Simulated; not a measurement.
## K2Se from LDA upwards

The starting cell is an entry of the Crystallography Open Database (1963):

```
K Se
1.0
     0.00000    3.83800    3.83800
     3.83800    0.00000    3.83800
     3.83800    3.83800    0.00000
K Se
2 1
Direct
  0.25000 0.25000 0.25000
  0.75000 0.75000 0.75000
  0.00000 0.00000 0.00000
```

Atoms and cell were relaxed at zero pressure with plane-wave PAW DFT (one set of PAW datasets, made under PBE, for all functionals; 420 eV; 6×6×6 Γ-centred mesh, fermi-dirac occupations of width 0.020 eV; no spin polarisation, no spin-orbit coupling, no dispersion correction), keeping the symmetry (Fm-3m, No. 225).

Problem. How do the functionals compare with each other and with the entry?

Solution. The relaxed conventional cells:

| functional | a (Å) | volume (Å³/atom) | formation energy (eV/atom) |
| --- | --- | --- | --- |
| LDA | 7.456 | 34.54 | -1.139 |
| PBEsol | 7.610 | 36.72 | -1.089 |
| PBE | 7.745 | 38.72 | -1.109 |
| the entry | 7.676 | 37.69 | – |

LDA gives the smallest volume and PBE the largest, 12.1 % more, the usual order, since LDA overbinds and PBE's gradient terms loosen the lattice. Against the entry's volume: LDA -8.4 %, PBEsol -2.6 %, PBE +2.7 %. No verdict is drawn from this: the entry is old or was flagged in a check, so the entry may be off as well as the functionals. The formation energies span 0.05 eV an atom, lowest under LDA.

Caveats: each relaxation keeps the start's symmetry, so a distorted cell may lie lower; computed cells are at 0 K with fixed nuclei, while the entry holds thermal expansion, often some tenths of a per cent in volume and more in soft crystals; formation energies are at zero smearing against the elements' usual phases under the same functional, gases as free molecules, uncorrected.

Cost: 4 timed runs behind this (inputs of 3 atoms) took 5.4 to 11 s of wall time each, on 2 threads of Intel Xeon Platinum 8488C (Sapphire Rapids). Launch command: `dft run input.yaml --threads 2 --pin off --max-ram 5632MiB --backend cpu --events-out ev --progress --plain --runs-dir out`. The hosts were shared with other jobs. The program was a development build.
